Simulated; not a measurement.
Relaxed bulk HfSi:

```
Hf Si
1.0
     6.86284    0.00000    0.00000
     0.00000    3.77516    0.00000
     0.00000    0.00000    5.22504
Hf Si
4 4
Direct
  0.17561 0.25000 0.12613
  0.32439 0.75000 0.62613
  0.67561 0.25000 0.37387
  0.82439 0.75000 0.87387
  0.04286 0.25000 0.63906
  0.45714 0.75000 0.13906
  0.54286 0.25000 0.86094
  0.95714 0.75000 0.36094
```

Miller indices refer to the conventional cell of Pnma (No. 62), a = 6.863 Å, b = 3.775 Å, c = 5.225 Å, α = 90.00°, β = 90.00°, γ = 90.00°.

Theory: DFT r2SCAN, scalar-relativistic, plane waves, PAW. Cutoff 500 eV, Gaussian smearing of 0.10 eV, no spin polarisation. A dipole correction acts along the normal.

A relaxed slab with low-index faces, about a nanometre thick, has these properties:

```json
{
  "Surface energy (mean of both faces)": "2.54 J/m²",
  "Work function": "5.17 eV (top), 3.92 eV (bottom)",
  "Dipole of the slab along +c, per cell": "-0.30 e·Å"
}
```

Task: Which low-index plane was cut, and which atoms end it?

Result: The (011) plane, with Si in the top plane and Hf in the bottom one as cut, before relaxation. The planes from bottom to top: Hf2, Hf2, Si2, Si2, Hf2, Hf2, Si2, Si2, Hf2, Hf2, Si2, Si2, Hf2, Hf2, Si2, Si2.

Spin-orbit coupling is left out, which matters for the bands of heavy elements.

Wall-clock times, where recorded: r2SCAN single point (2 runs, 8 to 32 atoms), 13 s to 7 min each on 4 threads; r2SCAN cell relaxation (8 atoms), 5.9 min on 2 threads; r2SCAN relaxation (32 atoms), 48 min on 4 threads. They ran on various AMD EPYC, Arm Neoverse and Intel Xeon processors. This isn't a like-for-like benchmark. The hosts were shared with other jobs. The program was a development build.
